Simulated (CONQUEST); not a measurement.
# BeB2 under changes of volume

One of the cells (7.129 Å³/atom); the others are scaled copies at fixed shape and fractional positions:

```
CELL_PARAMETERS angstrom
2.87733 0.00000 0.00000
0.00000 2.92969 0.00000
0.00000 0.00000 5.07437
ATOMIC_POSITIONS crystal
B 0.50000 0.00000 0.66667
B 0.50000 0.50000 0.16667
B 0.50000 0.00000 0.33333
B 0.50000 0.50000 0.83333
Be 0.00000 0.00000 0.00000
Be 0.00000 0.50000 0.50000
```

The cell comes from a database or a generator and needn't be the stable form of this composition.

| Property | Result |
| --- | --- |
| Program | CONQUEST 1.3 |
| Functional | PBE |
| Potentials or basis | PseudoDojo NC PBE, DZP, grid of 32 × 32 × 48 points |
| k mesh | 9 × 9 × 5 |
| Occupations | fermi-dirac, width 0.05 eV |
| Spin | no spin polarisation |

```tsv
volume (Å³/atom)	energy over the lowest point (meV/atom)	pressure (GPa)	largest force (eV/Å)
6.701	22.06	15.3	0.026
6.844	10.55	10.5	0.037
6.987	3.34	5.9	0.041
7.129	0.00	1.8	0.043
7.272	0.17	-2.1	0.040
7.414	3.50	-5.5	0.045
7.557	?	?	?
```

Problem. What does the run at 7.557 Å³/atom give?

Solution. Energy over the lowest point 9.88 meV/atom; pressure -8.8 GPa; largest force 0.051 eV/Å.

Worked out: A Birch-Murnaghan fit of order 3 (a polynomial in V^(-2/3)) to the other rows has its minimum at 7.19 Å³/atom with B0 = V·E''(V) = 190 GPa and B' = 3.9 at fixed shape and positions, which overstates the stiffness. It gives 9.75 meV/atom at 7.557 Å³/atom, against the run's 9.88, and -dE/dV = -8.5 GPa, against -8.8.

Energies are extrapolated to zero smearing.

Caveats: the basis of atomic orbitals isn't converged, which shifts pressures, moduli and gaps.

Cost: 7 timed runs behind this (PBE equation of state) took 73 to 87 s of wall time each (median 76 s), on one thread of AMD EPYC 9B45 (Zen 5). Launch command: `OMP_NUM_THREADS=1 Conquest`. The hosts were shared with other jobs.
